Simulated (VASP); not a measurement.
# AlAs: on-the-fly training of a machine-learned force field

AlAs, F-43m (no. 216), 64 atoms in the cell. LDA, machine-learned force field (on-the-fly training); PAW potentials As, Al (LDA set).

Atoms in the training cell: 64; Temperature the field is meant for (K): 300; Ensemble of the training: NpT, Langevin, temperature ramp.

## Input

INCAR:
```
SYSTEM = AlAs
PREC = Normal
ENCUT = 320
EDIFF = 1E-6
ISMEAR = 0
SIGMA = 0.05
ALGO = Normal
LREAL = Auto
LASPH = .TRUE.
NELM = 80
NELMIN = 4
LWAVE = .FALSE.
LCHARG = .FALSE.
GGA = CA
NCORE = 4
IBRION = 0
NSW = 4500
POTIM = 2
TEBEG = 90
TEEND = 390
ISYM = 0
MDALGO = 3
LANGEVIN_GAMMA = 10 10
ISIF = 3
RANDOM_SEED = 574593 0 0
LANGEVIN_GAMMA_L = 5
PMASS = 100
ML_LMLFF = .TRUE.
ML_MODE = train
NWRITE = 0
ML_MCONF = 600
ML_MB = 1200
```

KPOINTS:
```
k-points
0
Gamma
  1 1 1
```

POSCAR:
```
AlAs
1.0
   11.321600000000      0.000000000000      0.000000000000
    0.000000000000     11.321600000000      0.000000000000
    0.000000000000      0.000000000000     11.321600000000
As Al
32 32
Direct
    0.870750080773      0.367981421377      0.373683781681
    0.127228193390      0.631020597084      0.375581400505
    0.122071187886      0.370840974657      0.628968056303
    0.383663703238      0.376445566576      0.368463846113
    0.619921573600      0.633479468038      0.376075196653
    0.865820370747      0.874556443297      0.368835362634
    0.121665022113      0.122413762242      0.371219721391
    0.627932686919      0.374665669312      0.621876247573
    0.877170918386      0.629397904751      0.616292626282
    0.123639431919      0.869802427098      0.624082345826
    0.868166590870      0.375109650901      0.874799220564
    0.123387130348      0.619446404191      0.872900348023
    0.119216388664      0.367817929906      0.126191275433
    0.369120884303      0.881202106246      0.378797631020
    0.614412362074      0.126442175325      0.369161337827
    0.375175190186      0.625231232295      0.614462108952
    0.623762952990      0.873644414051      0.630098222152
    0.868738799421      0.128911330013      0.619175879224
    0.373244289362      0.370545824786      0.882677702563
    0.628011304585      0.637887220019      0.878401902800
    0.879478127122      0.879455286583      0.871785198898
    0.124628876943      0.132156526645      0.872898437861
    0.626000562807      0.374887524058      0.128228606343
    0.873066128063      0.624192542280      0.126284525661
    0.125545981867      0.870415986718      0.129747295664
    0.368118563410      0.118634562877      0.618203300975
    0.380124570444      0.873088918339      0.869853891437
    0.618979536139      0.127231828385      0.869409761893
    0.368258488853      0.628253920272      0.118657922588
    0.623291205391      0.874964166512      0.122639898776
    0.874713323409      0.132094969787      0.122260665528
    0.368326170371      0.115265974570      0.123914820608
    0.498133177234      0.001404876909     -0.002460312632
    0.747463405545      0.246177311964     -0.002754521123
    0.750849138141     -0.002015718947      0.250532302075
    0.010075539853      0.002539136610     -0.008352652516
    0.259187020840      0.251843257331     -0.004989117897
    0.504807000553      0.500093567751     -0.003260414781
    0.746642653377      0.744735204616      0.000255011574
    0.255664305542     -0.001722647499      0.252230201341
    0.509940181885      0.243563150263      0.251364766414
    0.748376005546      0.494386361823      0.244563415775
    0.499918994790      0.002299304398      0.497182784302
    0.750288248363      0.253827420088      0.501571657258
    0.754603608270      0.002445214147      0.752586236975
    0.009680437738      0.503302564339      0.000686145769
    0.253762421231      0.745129008221     -0.001789701733
    0.004203756647      0.253342919906      0.258205704269
    0.250055502909      0.492250241359      0.260319638201
    0.505791899434      0.744389110548      0.257291321032
    0.000171722012     -0.009613104702      0.497772290552
    0.247303011055      0.258430865745      0.495802349339
    0.498655928453      0.498533277239      0.497991594317
    0.745155769179      0.751161073924      0.505706638530
    0.253306834641     -0.004915378300      0.743906431473
    0.500630512756      0.246255404729      0.746660371420
    0.741098283394      0.510336833677      0.754857718799
   -0.005161323480      0.754813155032      0.257114650434
   -0.012663687198      0.497090809856      0.497943895466
    0.253435492176      0.749356281326      0.498778805103
   -0.000309345264      0.259821892884      0.761447041777
    0.247218627560      0.495091273354      0.764269466228
    0.494807741133      0.746961196203      0.750193867524
    0.002561013872      0.755453481219      0.752072024564
```

Commands:
```
cat potpaw_LDA.64/As/POTCAR potpaw_LDA.64/Al/POTCAR > POTCAR
# POSCAR: the crystal's sites, moved at random by about 0.06 A along each axis
mpirun -np 8 vasp_gam > vasp.out
cp ML_ABN ../ML_AB.train
cp ML_FFN ../ML_FF.train
```

## Result

- MD steps with a DFT calculation: 144
- MD steps: 4500
- Force error on the training data while learning (meV/Å): 13.5
- Energy error on the training data while learning (meV/atom): 0.105
- Last threshold of the force error (eV/Å): 0.0047

Errors on the training data as learning went on:

| MD step | Energy (meV/atom) | Forces (meV/Å) | Stress (kbar) |
|---|---|---|---|
| 1 | 0.488 | 26.1 | 169.65 |
| 4 | 0.020 | 24.0 | 0.02 |
| 7 | 0.027 | 16.4 | 0.02 |
| 10 | 0.023 | 13.3 | 0.04 |
| 13 | 0.013 | 12.4 | 0.06 |
| 523 | 0.072 | 11.9 | 0.14 |
| 1095 | 0.070 | 12.4 | 0.16 |
| 1419 | 0.083 | 13.3 | 0.17 |
| 2183 | 0.087 | 13.7 | 0.17 |
| 2640 | 0.089 | 13.8 | 0.17 |
| 3154 | 0.089 | 13.8 | 0.18 |
| 3560 | 0.108 | 13.8 | 0.19 |
| 3979 | 0.113 | 13.5 | 0.19 |
| 4500 | 0.105 | 13.5 | 0.18 |

DFT calculations in each fifth of the run: 29, 36, 19, 31, 29.

ML_LOGFILE:
```
ML_LOGFILE 0.2.5

* MEMORY INFORMATION ********************

Estimated memory consumption for ML force field generation (MB):

Persistent allocations for force field  :    402.4
|
|-- CMAT for basis  :     30.6
|-- SINV for basis  :      7.6
|-- FMAT for basis  :    336.3
|-- DESC for basis  :      3.3
|-- DESC product matrix  :      3.9

Persistent allocations for ab initio data     :      3.3
|
|-- Ab initio data  :      3.1
|-- Ab initio data (new)  :      0.1

Temporary allocations for sparsification  :    170.2
|
|-- SVD matrices  :    170.1

Other temporary allocations  :     22.5
|
|-- Descriptors  :      4.1
|-- Regression  :     13.5
|-- Prediction  :      4.9

Total memory consumption  :    605.8

********************

* MACHINE LEARNING SETTINGS ********************

General settings
------------------------------------------------------------
Machine learning operation mode in strings (supertag)  :         train (I) ML_MODE
Machine learning operation mode  :             0     ML_ISTART
Machine learning force field type  :        kernel     ML_TYPE
Controls the verbosity of the output at each MD step when machine learning is used  :             1     ML_OUTPUT_MODE
[... 435 lines left out ...]

Program part                                         system clock (sec)       cpu time (sec)
---------------------------------------------------|--------------------|-------------------
Setup (file I/O, parameters,...)                   |              0.447 |              0.388
Descriptor and design matrix                       |             35.160 |             34.167
Sparsification of configurations                   |              1.864 |              1.820
Regression                                         |              3.057 |              2.957
Prediction                                         |             97.646 |             92.753
---------------------------------------------------|--------------------|-------------------
TOTAL                                              |            138.174 |            132.085

********************
```

Limits: These errors are on the data that the field was fitted to, not on fresh structures.

VASP 6.6.1 took 1187 s on 8 cores (Intel Xeon 6975P-C (Granite Rapids)), a shared host.
